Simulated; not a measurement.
**Which functional gives which lattice for SrThF6?**

Starting cell:

```
CELL_PARAMETERS angstrom
4.18719 0.00000 0.00000
-2.09360 3.62622 0.00000
0.00000 0.00000 7.52373
ATOMIC_POSITIONS crystal
F 0.00000 0.00000 0.00000
F 0.00000 0.00000 0.50000
F 0.66667 0.33333 0.34562
F 0.33333 0.66667 0.79303
F 0.33333 0.66667 0.20697
F 0.66667 0.33333 0.65438
Sr 0.66667 0.33333 0.00000
Th 0.33333 0.66667 0.50000
```

Plane waves and PAW, scalar-relativistic (no spin–orbit coupling), 6×6×4 k-mesh. No spin polarisation. In the setting of the table the starting cell (space group P-6m2) has 4.187 × 4.187 × 7.524 Å, angles 90.0 / 90.0 / 120.0°. Each functional was followed to zero pressure with shape and atoms relaxed, then fitted over four more volumes within ±4 % of it.

(1) What cell, stiffness and gap does each give?

Results:

(1) 
| functional | V0 (Å³/atom) | cell | B0 (GPa) | B′ from the pressures | gap on the mesh | cutoff (eV) |
| --- | --- | --- | --- | --- | --- | --- |
| RPBE | 15.01 | 4.249 × 4.249 × 7.678 Å, angles 90.0 / 90.0 / 120.0° | 68 | 5.1 | 5.13 eV | 420 |
| rPW86-PBE + rVV10 | 14.06 | 4.180 × 4.180 × 7.436 Å, angles 90.0 / 90.0 / 120.0° | 92 | 5.3 | 5.07 eV | 420 |

The volumes span 6.8 %, from rPW86-PBE + rVV10 to RPBE; the larger cell is the softer one (68 against 92 GPa). Of 3 runs of this kind 1 is left out: 1 is in doubt (a loose fit, a gap or moment that comes and goes along the fit, no cell at zero pressure, a state that may not be the lowest or a known fault).

Caveats: gaps at these levels are rough, and mostly too small; the starting cell was relaxed in this study with PBE, without a dispersion term; the structure was taken from the Materials Project database, whose cells are computed, and wasn't matched to a measured crystal.

Points behind the fit for rPW86-PBE + rVV10:

```
V (Å³/atom)  E − Emin (meV/atom)  P (GPa)
     13.504                 6.92     4.13
     13.785                 1.57     1.92
     14.066                 0.00    -0.03
     14.348                 1.57    -1.76
     14.629                 5.97    -3.27
```

Going from RPBE to rPW86-PBE + rVV10 shrinks the cell mostly along c, from 7.678 to 7.436 Å, while a changes proportionally less, from 4.249 to 4.180 Å. This suggests that the balance of forces along c is the more sensitive to the functional. With formally closed-shell Sr²⁺, Th⁴⁺ and F⁻, cohesion is mainly electrostatic and is opposed by short-range overlap repulsion. That repulsion steepens rapidly as the ions approach, which probably accounts for the higher bulk modulus of the smaller cell.

The contraction may come from the nonlocal correlation, from the different semilocal exchange, or from both; this pair of functionals can't separate them.

The gap barely responds, at 5.13 and 5.07 eV. A wide gap is expected for filled F 2p states below empty Th 5f/6d and Sr d states, but the small difference between the two values shouldn't be read as a pure volume effect, since functional and geometry change together. Agreement between the gaps also doesn't establish which lattice is the more accurate.

Cost: 12 of the runs behind this (inputs of 8 atoms) took 5.1 to 6.7 s of wall time each (median 5.8 s), on 8 threads of Arm Neoverse V2. Launch command: `dft run input.yaml --threads 8 --pin off --max-ram 12288MiB --backend cpu --events-out ev --progress --plain --runs-dir out`. The hosts were shared, and the program was a development build.
